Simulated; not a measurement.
SrMn2P2:

```xyz
5
Lattice="3.8517 0.0000 0.0000 -1.9259 3.3357 0.0000 0.0000 0.0000 7.1257" Properties=species:S:1:pos:R:3 pbc="T T T"
Sr    0.0000    0.0000    0.0000
Mn    0.0000    2.2238    4.3626
Mn    1.9259    1.1119    2.7632
P     0.0000    2.2238    2.0954
P     1.9259    1.1119    5.0304
```

The cell is a database's computed one.

```yaml
Program: an electronic-structure code
Task: relaxation of cell and atoms
Functional: revPBE
Potentials_or_basis: built-in PAW
Cutoff: "420 eV (not typed: the program's choice for these potentials)"
k_mesh: 8 × 8 × 4
Occupations: fermi-dirac, width 0.05 eV
Spin: collinear spin, ferromagnetic start
Starting_moments: "[0.0, 4.0, 4.0, 0.0, 0.0] μB"
```

At the start: volume 18.31 Å³/atom.

Q: How do energy, volume and symmetry change on relaxing?

A: It ends after 5 steps and the volume is 18.80 Å³/atom (+2.7 %); space group P-3m1 (No. 164, to 0.05 Å); moment 4.58 μB per cell.

Step by step:
```
step  energy change (eV)  largest force (eV/Å)  volume (Å³)
   1              0.0000                0.1293        91.55
   2             -0.0099                0.1773        93.37
   3             -0.0153                0.0082        93.95
   4             -0.0153                0.0016        94.01
   5             -0.0157                0.0015        94.01
```

Final structure:
```
CELL_PARAMETERS angstrom
3.89268 0.00000 0.00000
-1.94634 3.37116 0.00000
0.00000 0.00000 7.16360
ATOMIC_POSITIONS crystal
Sr 0.00000 0.00000 0.00000
Mn 0.33333 0.66667 0.61230
Mn 0.66667 0.33333 0.38770
P 0.33333 0.66667 0.29339
P 0.66667 0.33333 0.70661
```

Caveat: the plane-wave basis is chosen anew once the cell has moved, so the energies of steps on either side of that aren't comparable; only a ferromagnetic start was run, and an antiferromagnetic order may lie lower in energy; the PAW data sets come from PBE, with cores solved anew for the run's functional, which leaves a small shift of forces and pressure.

Timing: the revPBE cell relaxation behind this (5 atoms in its input) took 38 s of wall time on 2 threads of Intel Xeon Platinum 8175M (Skylake/Cascade Lake), with a peak memory of 0.55 GiB. Launch command: `dft run input.yaml --threads 2 --pin off --max-ram 5632MiB --backend cpu --events-out ev --progress --plain --runs-dir out`. The host was shared, and the program was a development build.
